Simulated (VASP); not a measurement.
# WS2 (R3m) in VASP: notebook

Runs on WS2. Level: PBEsol+D3(BJ). Tasks: relaxation of cell and atoms.

Everything below comes from runs of VASP 6.6.1. Logs are shortened: lines on timing, memory, paths and dates and some standing lists are left out, and cuts for length are marked.

**1. The structure**

The structure is trigonal, space group R3m (No. 160). Conventional cell: a = 3.158 Å, b = 3.158 Å, c = 18.490 Å, α = 90.00°, β = 90.00°, γ = 120.00°. Around W (site symmetry 3m) lie 6 S at 2.39 to 2.42 Å. S (site symmetry 3m) has 3 W at 2.39 Å as nearest neighbours. Around S (site symmetry 3m) lie 3 W at 2.42 Å.

Measurements of this composition are mostly on another form, of space group No. 194.

**2. Relaxation of cell and atoms, PBEsol+D3(BJ)**

Contents of INCAR:

```
SYSTEM = WS2
PREC = Accurate ; ENCUT = 520
EDIFF = 1E-7 ; ISMEAR = 0
SIGMA = 0.02 ; LREAL = .FALSE.
LASPH = .TRUE. ; NELM = 60
ALGO = Fast ; ISIF = 3
LWAVE = .FALSE. ; LCHARG = .FALSE.
GGA = PS ; IVDW = 12
IBRION = 2 ; NSW = 80
EDIFFG = -0.002
```

Contents of KPOINTS:

```
Automatic mesh
0
G
  6 6 6
  0 0 0
```

Contents of POSCAR:

```
WS2
1.0
    1.5790000000      0.9116360800      6.1633333300
   -1.5790000000      0.9116360800      6.1633333300
    0.0000000000     -1.8232721500      6.1633333300
W S
1 2
Direct
    0.0000000000      0.0000000000      0.0000000000
    0.2497000000      0.2497000000      0.2497000000
    0.4190000000      0.4190000000      0.4190000000
```

Potentials or basis: VASP PAW PBE potentials, release 64 (W_sv, S).

Run with:

```console
> cat potpaw_PBE.64/W_sv/POTCAR potpaw_PBE.64/S/POTCAR > POTCAR
> mpirun -np 1 vasp_std > vasp.out
```

OUTCAR:

```text
SYSTEM = WS2
   PREC = Accurate
   ENCUT = 520
   EDIFF = 1E-7
   ISMEAR = 0
   LREAL = .FALSE.
   LASPH = .TRUE.
   NELM = 60
   ISIF = 3
   GGA = PS
   IVDW = 12
   IBRION = 2
   NSW = 80
   EDIFFG = -0.002
 IVDW          = 12

 ion  position               nearest neighbor table
   1  0.000  0.000  0.000-   2 2.39   2 2.39   2 2.39   3 2.42   3 2.42   3 2.42
   2  0.250  0.250  0.250-   1 2.39   1 2.39   1 2.39
   3  0.419  0.419  0.419-   1 2.42   1 2.42   1 2.42

  LATTYP: Found a trigonal (rhomboedric) cell.
 ALAT       =     6.4273633069
 COS(alpha) =     0.8792940833

  Lattice vectors:

 A1 = (   1.5790000000,   0.9116360800,   6.1633333300)
 A2 = (  -1.5790000000,   0.9116360800,   6.1633333300)
 A3 = (   0.0000000000,  -1.8232721500,   6.1633333300)

Analysis of symmetry for initial positions (statically):
=====================================================================
 Subroutine PRICEL returns:
 Original cell was already a primitive cell.

 Routine SETGRP: Setting up the symmetry group for a
 trigonal (rhombohedral) supercell.

 Subroutine GETGRP returns: Found  6 space group operations
 (whereof  6 operations were pure point group operations)
 out of a pool of 12 trial point group operations.

The static configuration has the point symmetry C_3v.

Analysis of symmetry for dynamics (positions and initial velocities):
=====================================================================
 Subroutine PRICEL returns:
 Original cell was already a primitive cell.

 Routine SETGRP: Setting up the symmetry group for a
 trigonal (rhombohedral) supercell.

 Subroutine GETGRP returns: Found  6 space group operations
 (whereof  6 operations were pure point group operations)
 out of a pool of 12 trial point group operations.

The dynamic configuration has the point symmetry C_3v.

 Subroutine INISYM returns: Found  6 space group operations
 (whereof  6 operations are pure point group operations),
 and found     1 'primitive' translations

----------------------------------------------------------------------------------------

                                     Primitive cell

  volume of cell :      53.2317

  direct lattice vectors                    reciprocal lattice vectors
     1.579000000  0.911636080  6.163333330     0.316656111  0.182821491  0.054083288
    -1.579000000  0.911636080  6.163333330    -0.316656111  0.182821491  0.054083288
     0.000000000 -1.823272150  6.163333330     0.000000000 -0.365642982  0.054083288

  length of vectors
     6.427363307  6.427363307  6.427363306     0.369621147  0.369621147  0.369621147

  position of ions in fractional coordinates (direct lattice)
     0.000000000  0.000000000  0.000000000
[... 84 lines left out ...]
   IBRION =      2    ionic relax: 0-MD 1-quasi-New 2-CG
   NFREE  =      1    steps in history (QN), initial steepest desc. (CG)
   ISIF   =      3    stress and relaxation
   ISYM   =      2    0-nonsym 1-usesym 2-fastsym
   POTIM  = 0.5000    time-step for ionic-motion
   TEBEG  =    0.0;   TEEND  =   0.0 temperature during run
   PSTRESS=    0.0 pullay stress
   NELECT =      26.0000    total number of electrons
   NUPDOWN=      -1.0000    fix difference up-down
   EMIN   =  10.00;   EMAX   =-10.00  energy-range for DOS
   EFERMI =   0.00;   METHOD = LEGACY
   ISMEAR =     0;   SIGMA  =   0.02  broadening in eV -4-tet -1-fermi 0-gaus
   EFERMI_NEDOS =   21; number of points for ismear=-14 and -15
   IALGO  =     68    algorithm
   IMIX   =      4    mixing-type and parameters
     AMIX     =   0.40;   BMIX     =  1.00
     AMIX_MAG =   1.60;   BMIX_MAG =  1.00
  volume/ion in A,a.u.               =      17.74       119.74
  Fermi-wavevector in a.u.,A,eV,Ry     =   1.289266  2.436359 22.615687  1.662206
  Thomas-Fermi vector in A             =   2.421169
   LORBIT       =      0    0 simple, 1 ext, 2 COOP (PROOUT), +10 PAW based schemes
   GGA     = PS    functional components
   LHFCALC =     F    Hartree Fock is set to
   AEXX    =    0.0000 exact exchange contribution
   IVDW    =    12    specifies the selected vdW correction
   LEPSILON=     F    determine dielectric tensor
   LRPA    =     F    only Hartree local field effects (RPA)
 conjugate gradient relaxation of ions
 non-spin polarized calculation
 RMM-DIIS sequential band-by-band and
 Gauss-broadening in eV      SIGMA  =   0.02
  energy-cutoff  :      520.00
  volume of cell :       53.23
 maximum number of plane-waves:      1448
   NGX = 23   NGY = 23   NGZ = 23

--------------------------------------- Ionic step        1  -------------------------------------------

 number of electron      26.0000001 magnetization

 Free energy of the ion-electron system (eV)
  ---------------------------------------------------
  ext. energy  EPLUGINS =         0.00000000
  ---------------------------------------------------
  free energy    TOTEN  =       -25.26155378 eV

  energy without entropy =      -25.26155378  energy(sigma->0) =      -25.26155378

------------------------ aborting loop because EDIFF is reached ----------------------------------------

 Edisp (eV)   -1.15354

 E8    (eV) :    -0.7476
[... 108 lines left out ...]
  FREE ENERGIE OF THE ION-ELECTRON SYSTEM (eV)
  ---------------------------------------------------
  free  energy   TOTEN  =       -26.4374373990 eV

  energy  without entropy=      -26.4374373990  energy(sigma->0) =      -26.43743740

[... ionic steps 4 to 16 ...]

--------------------------------------- Ionic step       17  -------------------------------------------

 number of electron      26.0000000 magnetization

------------------------ aborting loop because EDIFF is reached ----------------------------------------
[... 77 lines left out ...]
--------------------------------------- Ionic step       19  -------------------------------------------

 number of electron      26.0000000 magnetization

 Free energy of the ion-electron system (eV)
  ---------------------------------------------------
  ext. energy  EPLUGINS =         0.00000000
  ---------------------------------------------------
  free energy    TOTEN  =       -25.21797835 eV

  energy without entropy =      -25.21797835  energy(sigma->0) =      -25.21797835

 E-fermi :   8.8526     XC(G=0): -11.6128

 val. band max:        8.6036388252   @ k =   0.5000   0.5000   0.5000
 cond. band min:       9.3206614241   @ k =  -0.1667   0.1667   0.0000
 fundamental gap:      0.7170225990
 Fermi energy:         8.8526312088

 k-point     1 :       0.0000    0.0000    0.0000
  band No.  band energies     occupation
      1     -66.1257      2.00000
      2     -30.4351      2.00000
      3     -30.2042      2.00000
      4     -30.2042      2.00000
      5      -7.5540      2.00000
      6      -5.2263      2.00000
[... 457 lines left out ...]
      4     -30.3553      2.00000
      5      -4.9035      2.00000
      6      -4.8611      2.00000
[... 9 lines left out ...]
     16      11.5876      0.00000
     17      12.6647      0.00000

 [... further k-points ...]

------------------------ aborting loop because EDIFF is reached ----------------------------------------

 Edisp (eV)   -1.25358

 E8    (eV) :    -0.8135
[... 26 lines left out ...]
  FREE ENERGIE OF THE ION-ELECTRON SYSTEM (eV)
  ---------------------------------------------------
  free  energy   TOTEN  =       -26.4715543649 eV

  energy  without entropy=      -26.4715543649  energy(sigma->0) =      -26.47155436

 reached required accuracy - stopping structural energy minimisation
```

It took 11 min on 1 thread of Intel Xeon Platinum 8488C (Sapphire Rapids), shared host; peak memory 0.37 GiB.

What came out:

```
Free energy                            : -26.4716 eV
Relaxed volume                         : 16.43 Å³/atom
Relaxed cell                           : a = 6.114 Å, b = 6.114 Å, c = 6.114 Å, α = 29.57°, β = 29.57°, γ = 29.57°
Space group after relaxing (to 0.05 Å) : R3m (No. 160)
Energy gained by relaxing              : 18.8 meV/atom
Ionic steps                            : 19
Pressure after relaxing                : 0.0 GPa
Band gap on the k mesh                 : 0.72 eV, indirect (least direct gap 2.03 eV)
Dispersion energy per atom             : -0.418 eV
```

Step by step:
```tsv
step	energy change (eV)	largest force (eV/Å)	pressure (GPa)	volume (Å³)
1	0.0000	0.6005	-4.09	53.23
2	0.0433	1.7087	8.40	49.82
3	-0.0223	0.4533	0.11	51.93
4	-0.0299	0.2910	-0.73	51.59
5	-0.0299	0.2751	-0.71	51.61
6	-0.0373	0.0794	-0.08	50.97
7	-0.0396	0.2386	0.48	50.42
8	-0.0455	0.1954	0.37	50.17
9	-0.0558	0.0672	0.19	49.41
10	-0.0564	0.0251	0.17	49.15
11	-0.0564	0.0316	0.17	49.19
12	-0.0564	0.0268	-0.13	49.30
13	-0.0565	0.0146	-0.01	49.26
14	-0.0565	0.0061	0.02	49.27
15	-0.0565	0.0066	0.03	49.27
16	-0.0565	0.0008	-0.01	49.28
17	-0.0565	0.0028	0.00	49.27
18	-0.0565	0.0022	0.00	49.27
19	-0.0565	0.0005	0.00	49.28
```

Final structure:
```
CELL_PARAMETERS angstrom
1.56040 0.90090 5.84227
-1.56040 0.90090 5.84227
0.00000 -1.80179 5.84227
ATOMIC_POSITIONS crystal
W 0.00064 0.00064 0.00064
S 0.24447 0.24447 0.24447
S 0.42359 0.42359 0.42359
```

Caveat: the PAW data sets were made with another functional, which shifts forces and pressure a little; spin-orbit coupling is left out, which moves the levels of the heavy elements. A k mesh can miss the band edges.

**3. Relaxation of cell and atoms, PBEsol+D3(BJ)**

This run uses another cell than the first one, of 16.43 Å³/atom, 0.926 times its volume.

INCAR is that of step 2.

KPOINTS is that of step 2.

Contents of POSCAR:

```
WS2                                     
1.0
    1.5603980868      0.9008962601      5.8422748841
   -1.5603980868      0.9008962601      5.8422748841
    0.0000000000     -1.8017925109      5.8422748842
  W               S             
     1     2
Direct
     0.0006367308053317    0.0006367308053317    0.0006367308054324
     0.2444741207786595    0.2444741207786595    0.2444741207787288
     0.4235891484160028    0.4235891484160028    0.4235891484158330
```

Potentials or basis: VASP PAW PBE potentials, release 64 (W_sv, S).

Run with:

```console
> cat potpaw_PBE.64/W_sv/POTCAR potpaw_PBE.64/S/POTCAR > POTCAR
> mpirun -np 1 vasp_std > vasp.out
```

Run time: 2.1 min. Hardware: 1 thread of Intel Xeon Platinum 8488C (Sapphire Rapids), shared host; peak memory 0.35 GiB.

It converged, with:

* Free energy: -26.4699 eV
* Relaxed volume: 16.42 Å³/atom
* Relaxed cell: a = 6.114 Å, b = 6.114 Å, c = 6.114 Å, α = 29.57°, β = 29.57°, γ = 29.57°
* Space group after relaxing (to 0.05 Å): R3m (No. 160)
* Energy gained by relaxing: 0.0 meV/atom
* Ionic steps: 4
* Pressure after relaxing: 0.0 GPa
* Band gap on the k mesh: 0.72 eV, indirect (least direct gap 2.03 eV)
* Dispersion energy per atom: -0.418 eV

Final structure:
```xyz
3
Lattice="1.5603 0.9009 5.8420 -1.5603 0.9009 5.8420 0.0000 -1.8017 5.8420" Properties=species:S:1:pos:R:3 pbc="T T T"
W     0.0000    0.0000    0.0111
S     0.0000    0.0000    4.2847
S     0.0000    0.0000    7.4239
```

Levels at points of the mesh, in eV from the valence-band top:
| k point | band 9 | band 10 | band 11 | band 12 | band 13 | band 14 | band 15 | band 16 | band 17 |
| --- | --- | --- | --- | --- | --- | --- | --- | --- | --- |
| (0.00, 0.00, 0.00) | -3.71 | -2.46 | -2.46 | -1.66 | -1.25 | 2.03 | 2.03 | 2.45 | 2.45 |
| (0.50, 0.00, 0.00) | -5.67 | -4.44 | -2.76 | -2.02 | -1.86 | 2.29 | 2.40 | 3.53 | 3.57 |
| (0.50, 0.50, 0.00) | -5.27 | -4.27 | -3.63 | -2.27 | -1.80 | 2.21 | 2.59 | 3.08 | 4.44 |
| (0.50, 0.50, 0.50) | -3.74 | -3.74 | -2.39 | -2.39 | 0.00 | 2.12 | 2.12 | 2.27 | 2.27 |

Caveat: the PAW data sets were made with another functional, which shifts forces and pressure a little; spin-orbit coupling is left out, which moves the levels of the heavy elements. PBEsol gaps usually lie below the measured ones, often by a third to a half.
